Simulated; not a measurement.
**SrN2: response to strain**

Aim: deform SrN2 (zz strain of +2 %) and compute stress, forces and field gradients with LAPW, PAW and all-electron datasets made for the crystal.

Computed with an electronic-structure code (DFT PBEsol, scalar-relativistic, unless a step's input says otherwise).

### 1 Starting point

It takes space group I4/mmm (No. 139, tetragonal). Conventional cell: a = 3.812 Å, b = 3.812 Å, c = 6.283 Å, α = 90.00°, β = 90.00°, γ = 90.00°. Sr (site symmetry 4/mmm) has 10 N at 2.53 to 2.76 Å as nearest neighbours. N (site symmetry 4mm) is surrounded by 1 N at 1.23 Å.

As a file:

```cif
data_structure
_symmetry_space_group_name_H-M 'P 1'
_symmetry_Int_Tables_number 1
_cell_length_a 4.1392
_cell_length_b 4.1392
_cell_length_c 4.1392
_cell_angle_alpha 125.166
_cell_angle_beta 125.166
_cell_angle_gamma 81.263
_cell_volume 45.64
loop_
_atom_site_label
_atom_site_type_symbol
_atom_site_fract_x
_atom_site_fract_y
_atom_site_fract_z
_atom_site_occupancy
Sr1 Sr 0.00000 0.00000 0.00000 1
N1 N 0.40240 0.40240 0.00000 1
N2 N 0.59760 0.59760 0.00000 1
```

Atoms are numbered in the order of the input: Sr1, N2, N3.

### 2 The deformed structure

Space group I4/mmm before, I4/mmm after.

### 3 LAPW, all electrons

The input, input.yaml:

```yaml
crystal:
  lattice:
    - [-1.90595, 1.90595, 3.204126]
    - [1.90595, -1.90595, 3.204126]
    - [1.90595, 1.90595, -3.204126]
  atoms:
    - { symbol: Sr, position: [0.0, 0.0, 0.0] }
    - { symbol: "N", position: [0.4024, 0.4024, 0.0] }
    - { symbol: "N", position: [0.5976, 0.5976, 0.0] }
kpoints:
  mp_grid: { grid: [11, 11, 11] }
  band_path:
    path:
      - [0.0, 0.0, 0.0]
      - [0.0, 0.0, 0.5]
      - [0.25, 0.25, 0.25]
      - [0.0, 0.5, 0.0]
      - [0.0, 0.0, 0.0]
      - [0.5, 0.5, -0.5]
      - [0.3384593702, 0.6615406298, -0.3384593702]
      - [-0.3384593702, 0.3384593702, 0.3384593702]
      - [0.0, 0.0, 0.0]
    npoints: 5
scf:
  occupations: { method: fermi_dirac, width: 0.01 }
hamiltonian:
  xc: pbesol
  pseudopotentials: { kind: all_electron, lapw: { basis_error: 0.0005 } }
output:
  forces: true
  stress: true
  eigenvalues: true
```

Launch:

```console
> dft run input.yaml --threads 1 --pin off --max-ram 4096MiB --backend cpu --events-out ev --progress --plain --runs-dir out
```

Log, shortened:

```text
LAPW: plane waves up to 14.676 Å⁻¹, error target 5.0e-4 eV per atom; small_component_spin mean_spin; N in spheres of 0.625 Å, 7 of its electrons in bands, Dirac shells []; Sr in spheres of 0.831 Å, 28 of its electrons in bands, Dirac shells []
[...]
Pseudopotentials: kind: all_electron
Pseudopotential: Sr, LAPW, valence charge 28, Koelling and Harmon's equation, gaussian nucleus
Pseudopotential: N, LAPW, valence charge 7, Koelling and Harmon's equation, gaussian nucleus
Functional definition: PBEsol
[...]
Crystal: 3 atoms, lattice volume = 46.558 Å³
Basis set: ecut = 820.637323893132 eV, 2447 PW (Γ), FFT grids on a1+a3, a2+a3, a3, exchange–correlation at level 2
Bands: 26, of which v1, the nominal top of the filled ones, is band 21 counted from 1 (20 counted from 0)
Symmetry: 16 space group operations
Space group: I4/mmm (ITA 139), of the structure as read, at distance tolerance 3.6e-5 Å
k-points: 126 of 1331
[...]
SCF iter   1: F=—  HF=-89439.226108 eV  |F-HF|=—  |Δ(HF+E_count)|=         —  Δρ=7.41e-2  dr2=3.26e0  ethr=7.72e-3  ⟨swp⟩=2.2  Hψ=21152  notcnv=0
[...]
the basis was enlarged: its passes take 92.2 KiB over the memory plan, 1 of 1 planned eigensolver slots
[...]
SCF iter   9: F=-89438.148453 eV  HF=-89438.148453 eV  |F-HF|=1.96e-8  |Δ(HF+E_count)|=   3.20e-7  Δρ=8.22e-6  dr2=3.76e-8  ethr=1.21e-9  ⟨swp⟩=3.0  Hψ=8917  notcnv=0
[...]
NSCF: frozen V_eff on 41 k-points
SCF converged after 9 iterations
Free energy (F): -89438.148453 eV
[...]
E sigma→0 (E₀):  -89438.148155 eV
Entropy (-TS):   -0.000597 eV (-0.199 meV/atom)
Fermi energy:    10.395604 eV
[...]
--- Forces (eV/Å), atoms counted from 1 ---
  atom   1  Sr    -0.00000000    -0.00000000    -0.00000000
  atom   2  N      0.00000000    -0.00000000     0.01128907
  atom   3  N      0.00000000     0.00000000    -0.01128907
[...]
--- Stress (GPa, compression-positive) ---
       -2.278490       0.000000       0.000000
        0.000000      -2.278490       0.000000
        0.000000       0.000000      -8.349431
  P = ⅓ Tr σ = -4.3021 GPa (-43.021 kbar)
--- Band table (eV; the first three rows and the last of 126) ---
  k-point 0: bands = ["-366.5902", "-366.5827", "-317.0150", "-239.6289", "-239.6289", "-239.5886", "-111.8345", "-111.8323", "-111.8011", "-111.8011", "-111.7955", "-24.8918", "-11.3733", "-6.9006", "-6.9006", "-6.7306", "0.4082", "2.9262", "4.2207", "4.2207", "9.4882", "9.4882", [...]
[...]
```

Run time: 3.6 min. Hardware: 1 thread of Arm Neoverse V1, shared host; peak memory 1.6 GiB.

Read from it: pressure -4.30 GPa; no gap; largest force 0.011 eV/Å.

### 4 PAW with frozen cores

The input, input.yaml:

```yaml
crystal:
  lattice:
    - [-1.90595, 1.90595, 3.204126]
    - [1.90595, -1.90595, 3.204126]
    - [1.90595, 1.90595, -3.204126]
  atoms:
    - { symbol: Sr, position: [0.0, 0.0, 0.0] }
    - { symbol: "N", position: [0.4024, 0.4024, 0.0] }
    - { symbol: "N", position: [0.5976, 0.5976, 0.0] }
kpoints:
  mp_grid: { grid: [11, 11, 11] }
scf:
  occupations: { method: fermi_dirac, width: 0.01 }
hamiltonian:
  xc: pbesol
  pseudopotentials: { kind: paw }
output:
  forces: true
  stress: true
  eigenvalues: true
  efg: { contact_densities: true }
```

Launch:

```console
> dft run input.yaml --threads 1 --pin off --max-ram 4096MiB --backend cpu --events-out ev --progress --plain --runs-dir out
```

Log, shortened:

```text
Sr: output.efg is read without spin–orbit coupling, which moves field gradients at and beside such atoms by some per cent and up to a factor of two; PAW files take it under magnetization.noncollinear and magnetization.spin_orbit
[...]
Pseudopotentials: kind: paw
Pseudopotential: Sr, paw, valence charge 10, recommended cutoff 420 eV (normal)
Pseudopotential: N, paw, valence charge 5, recommended cutoff 420 eV (normal)
[... 1 set-up line as earlier in the session ...]
[...]
Crystal: 3 atoms, lattice volume = 46.558 Å³
Basis set: ecut = 420 eV, 903 PW (Γ), exchange–correlation on 60×60×60 points (8 copies of the dense FFT grid, shifted against one another)
Bands: 14, of which v1, the nominal top of the filled ones, is band 10 counted from 1 (9 counted from 0)
[... 2 set-up lines as earlier in the session ...]
k-points: 126 of 1331
[...]
--- Stress (GPa, compression-positive) ---
       -2.302866       0.000000      -0.000000
        0.000000      -2.302866      -0.000000
       -0.000000       0.000000      -8.466568
  P = ⅓ Tr σ = -4.3574 GPa (-43.574 kbar)
--- PAW observables at the nuclei: V_zz in 10²¹ V/m², potentials from the cell's mean, atoms counted from 1 ---
  atom   1  Sr V_zz =    -8.558898   η = 0.0000   by run symmetry: allowed
            electrostatic potential = -5509.375569 V   contact ρ = 400375.937146 e/Å³
  atom   2  N  V_zz =    -1.101631   η = 0.0000   by run symmetry: allowed
            electrostatic potential = -513.592876 V   contact ρ = 1407.261487 e/Å³
  atom   3  N  V_zz =    -1.101631   η = 0.0000   by run symmetry: allowed
            electrostatic potential = -513.592876 V   contact ρ = 1407.261487 e/Å³
--- Band table (eV; the first three rows and the last of 126) ---
  k-point 0: bands = ["-26.0026", "-12.4697", "-8.0109", "-8.0109", "-7.8405", "-0.6984", "1.8147", "3.1108", "3.1108", "8.3813", "8.3813", "11.2474", "11.6488", "14.0259"]
[...]
```

Run time: 7.3 s. Hardware: 1 thread of Arm Neoverse V1, shared host; peak memory 0.38 GiB.

Result: pressure -4.36 GPa; no gap; largest force 0.043 eV/Å; Vzz Sr1 -8.56 (η = 0.00), N2 -1.10 (η = 0.00) (10²¹ V/m²).

### 5 All-electron PAW on datasets made for the crystal

Changes to input.yaml since step 4:

```diff
@@ -15,3 +15,3 @@
   xc: pbesol
-  pseudopotentials: { kind: paw }
+  pseudopotentials: { kind: all_electron, datasets: crystal }
 output:
```

Launch:

```console
> dft run input.yaml --threads 1 --pin off --max-ram 4096MiB --backend cpu --events-out ev --progress --plain --runs-dir out
```

Log, shortened:

```text
[...]
Sr: output.efg is read without spin–orbit coupling, which moves field gradients at and beside such atoms by some per cent and up to a factor of two; PAW files take it under magnetization.noncollinear and magnetization.spin_orbit
[...]
[... 1 set-up line as earlier in the session ...]
Pseudopotential: Sr, paw, valence charge 10, recommended cutoff 920 eV (normal), Koelling and Harmon's equation, gaussian nucleus
Pseudopotential: N, paw, valence charge 5, recommended cutoff 920 eV (normal), Koelling and Harmon's equation, gaussian nucleus
[... 1 set-up line as earlier in the session ...]
[...]
Crystal: 3 atoms, lattice volume = 46.558 Å³
Basis set: ecut = 920 eV, 2975 PW (Γ), exchange–correlation on 90×90×90 points (8 copies of the dense FFT grid, shifted against one another)
Bands: 14, of which v1, the nominal top of the filled ones, is band 10 counted from 1 (9 counted from 0)
[... 1 set-up line as earlier in the session ...]
[...]
--- Stress (GPa, compression-positive) ---
       -2.278257       0.000000      -0.000000
        0.000000      -2.278257       0.000000
        0.000000      -0.000000      -8.348938
  P = ⅓ Tr σ = -4.3018 GPa (-43.018 kbar)
--- PAW observables at the nuclei: V_zz in 10²¹ V/m², potentials from the cell's mean, atoms counted from 1 ---
  atom   1  Sr V_zz =    -8.415510   η = 0.0000   by run symmetry: allowed
            electrostatic potential = -5507.493973 V   contact ρ = 400442.224630 e/Å³
  atom   2  N  V_zz =    -1.351004   η = 0.0000   by run symmetry: allowed
            electrostatic potential = -512.789959 V   contact ρ = 1407.477763 e/Å³
  atom   3  N  V_zz =    -1.351004   η = 0.0000   by run symmetry: allowed
            electrostatic potential = -512.789959 V   contact ρ = 1407.477763 e/Å³
--- Band table (eV; the first three rows and the last of 126) ---
  k-point 0: bands = ["-24.8920", "-11.3734", "-6.9007", "-6.9007", "-6.7309", "0.4082", "2.9261", "4.2206", "4.2206", "9.4881", "9.4881", "12.3557"]
[...]
```

It took 53 s on 1 thread of Arm Neoverse V1, shared host; peak memory 1.3 GiB.

Read from it: pressure -4.30 GPa; no gap; largest force 0.011 eV/Å; Vzz Sr1 -8.42 (η = 0.00), N2 -1.35 (η = 0.00) (10²¹ V/m²).

### 6 Side by side

Stress (GPa, compression positive):

| method | xx | yy | zz | yz | xz | xy |
| --- | --- | --- | --- | --- | --- | --- |
| LAPW | -2.28 | -2.28 | -8.35 | 0.00 | 0.00 | 0.00 |
| PAW | -2.30 | -2.30 | -8.47 | 0.00 | 0.00 | 0.00 |
| crystal datasets | -2.28 | -2.28 | -8.35 | 0.00 | 0.00 | 0.00 |

Forces (eV/Å):

| atom | LAPW x | LAPW y | LAPW z | PAW x | PAW y | PAW z | crystal datasets x | crystal datasets y | crystal datasets z |
| --- | --- | --- | --- | --- | --- | --- | --- | --- | --- |
| Sr1 | 0.000 | 0.000 | 0.000 | 0.000 | 0.000 | 0.000 | 0.000 | 0.000 | 0.000 |
| N2 | 0.000 | 0.000 | 0.011 | 0.000 | 0.000 | 0.043 | 0.000 | 0.000 | 0.011 |
| N3 | 0.000 | 0.000 | -0.011 | 0.000 | 0.000 | -0.043 | 0.000 | 0.000 | -0.011 |

| method | pressure (GPa) | largest force (eV/Å) | Vzz Sr1 (10²¹ V/m²) | Vzz N2 (10²¹ V/m²) | SCF cycles, all passes |
| --- | --- | --- | --- | --- | --- |
| LAPW | -4.30 | 0.011 | – | – | 9 |
| PAW | -4.36 | 0.043 | -8.56 | -1.10 | 6 |
| crystal datasets | -4.30 | 0.011 | -8.42 | -1.35 | 9 |

### 7 Summary of results

```
                                 quantity                                              value
                                 pressure  LAPW -4.30, PAW -4.36, crystal datasets -4.30 GPa
largest shear or deviatoric stress (LAPW)                                           4.05 GPa
```

The largest part of the stress beyond the pressure is 4.05 GPa in size, in the zz component; the atoms are carried along and not relaxed. No run of the undeformed cell stands beside it, so the pressure holds what the given cell had before the change. PAW: stress within 0.12 GPa of LAPW. Crystal datasets: stress within 0.01 GPa of LAPW.
